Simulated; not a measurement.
**How fast does Cr move in Si2W?**

The calculation used an electronic-structure code, DFT PBE, scalar-relativistic, plane waves, PAW. (420 eV cutoff, 4×4×3 k-mesh, shifted by half a step, Gaussian smearing of 0.10 eV, no spin polarisation)

Host crystal, relaxed:

```cif
data_structure
_symmetry_space_group_name_H-M 'P 1'
_symmetry_Int_Tables_number 1
_cell_length_a 4.5481
_cell_length_b 4.5481
_cell_length_c 4.5481
_cell_angle_alpha 138.415
_cell_angle_beta 138.415
_cell_angle_gamma 60.268
_cell_volume 41.01
loop_
_atom_site_label
_atom_site_type_symbol
_atom_site_fract_x
_atom_site_fract_y
_atom_site_fract_z
_atom_site_occupancy
Si1 Si 0.33457 0.33457 0.00000 1
Si2 Si 0.66543 0.66543 0.00000 1
W1 W 0.00000 0.00000 0.00000 1
```

In a supercell of 24 host sites, Cr trades places with a neighbouring W vacancy, moving 3.23 Å. Climbing-image nudged elastic band at fixed cell; the order of the saddle wasn't checked, and the small cell leaves errors of about a tenth of an eV.

Spin-orbit coupling is left out, which matters for the bands and energies of heavy elements.

| image | path (Å) | E − E(0) (eV) |
| --- | --- | --- |
| 0 | 0.00 | 0.000 |
| 1 | 0.59 | 1.391 |
| 2 | 1.18 | 4.255 |
| 3 | 1.77 | 5.996 |
| 4 | 2.35 | 4.255 |
| 5 | 2.94 | 1.391 |
| 6 | 3.53 | 0.000 |

**Question.** What are the barriers forward and back, and what attempt frequency does the shape suggest?

**Answer.** Forward 6.00 eV, back 6.00 eV, the ends being level. For a sinusoidal profile E_b sin²(πx/l), with the Cr atom alone moving, ν = (1/l)√(E_b/2m) = 7.3×10¹² s⁻¹, within an order of magnitude of the customary 10¹³ s⁻¹; a true prefactor needs the vibrations at the minimum and at the saddle.

**Question.** With ν = 10¹³ s⁻¹, how often does the exchange happen at 300, 600 and 1000 K once atom and vacancy are neighbours, taking the host as solid throughout? Does that give the diffusivity?

**Answer.** k = ν exp(−E_b/k_BT):
| T (K) | k (1/s) | wait (s) |
| --- | --- | --- |
| 300 | 1.8×10⁻⁸⁸ | 5.4×10⁸⁷ |
| 600 | 4.3×10⁻³⁸ | 2.3×10³⁷ |
| 1000 | 6.0×10⁻¹⁸ | 1.7×10¹⁷ |

No. The atom can jump only when a vacancy is beside it, so where vacancies are thermal the activation energy of diffusion adds the vacancy's formation energy less any binding to Cr; where doping, quenching or off-stoichiometry fixes their number, it doesn't. And repeated exchanges only swap the two back and forth: Cr gets on when the vacancy moves round it by other jumps, which the correlation factor counts. An error of 0.1 eV in the barrier changes k by a factor of 48 at 300 K and 3.2 at 1000 K.

Cost: 1 run of about 63 core-minutes, on Intel Xeon Processor @ 2.50GHz (Skylake/Cascade Lake) (shared hosts).